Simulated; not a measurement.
CaGe2Pd2:

```xyz
5
Lattice="-2.1546 2.1546 5.0561 2.1546 -2.1546 5.0561 2.1546 2.1546 -5.0561" Properties=species:S:1:pos:R:3 pbc="T T T"
Pd    2.1546    0.0000    2.5280
Pd    0.0000    2.1546    2.5280
Ge    0.0000    0.0000    6.3078
Ge    0.0000    0.0000    3.8043
Ca    0.0000    0.0000    0.0000
```

The cell is a database's computed one.

Base run:

* Program: an electronic-structure code
* Functional: LDA
* Potentials or basis: built-in PAW
* Cutoff: 420 eV (not typed: the program's choice for these potentials)
* k mesh: 9 × 9 × 9
* Occupations: fermi-dirac, width 0.05 eV
* Spin: no spin polarisation

Its results: band gap on the k mesh none (metal or under the smearing width); pressure -5.4 GPa; largest force 0.294 eV/Å.

The run is repeated on the same cell with these changes: functional from LDA to PBE. What comes out?

Band gap on the k mesh none (metal or under the smearing width); pressure 2.6 GPa; largest force 0.084 eV/Å.

PBE binds less tightly than LDA, so the same cell stands under more pressure.

Caveats: the PAW data sets come from PBE, with cores solved anew for the run's functional, which leaves a small shift of forces and pressure (some runs).

Wall time of the runs with 5 atoms in the input: PBE band structure, 17 s; LDA band structure, 17 s. They ran on 2 threads of Intel Xeon Platinum 8259CL (Skylake/Cascade Lake). The times give a sense of scale, and aren't a controlled comparison. The hosts were shared, so the times are rough. The program was a development build.
